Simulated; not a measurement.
Runs of the program on YN. It takes space group F-43m (No. 216, cubic). The conventional cell has a = 5.296 Å, b = 5.296 Å, c = 5.296 Å, α = 90.00°, β = 90.00°, γ = 90.00°. Y (site symmetry -43m) has 4 N at 2.29 Å as nearest neighbours. Around N (site symmetry -43m) lie 4 Y at 2.29 Å. The cell comes from a database or a generator and needn't be the stable form of this composition.

```csv
share of exact exchange,gap on the mesh (eV),pressure (GPa)
0.1,(b),-1.8
0.2,3.04,-2.4
0.3,3.47,-3.1
0.5,(c),-4.3
0.05,(a),-1.4
0.15,2.83,-2.1
0.4,3.91,-3.7
0.25,3.25,-2.8
```

Alike in all rows: task single point; level HSE06 form with a typed share of exact exchange; potentials or basis built-in PAW; no spin polarisation; cell as given; k mesh 5 × 5 × 5; cutoff (eV) 420; smearing fermi-dirac 0.05 eV.

Estimate the missing entries.

(a) 2.43; (b) 2.63; (c) 4.37.

Caveats: odd divisions of the mesh miss points on the zone boundary, where band edges often lie, so the gap on the mesh can be too wide; the PAW data sets come from PBE, with cores solved anew for the run's functional, which leaves a small shift of forces and pressure; the thresholds are loose for stress.

A k mesh can miss the band edges, and the runs leave out spin-orbit coupling on Y.

Run times: 8 timed runs behind this (inputs of 2 atoms) took 16 to 23 s of wall time each (median 16 s), on 2 threads of Intel Xeon at 2.7 GHz. Launch command: `dft run input.yaml --threads 2 --pin off --max-ram 5632MiB --backend cpu --events-out ev --progress --plain --runs-dir out`. The hosts were shared with other jobs. The program was a development build.
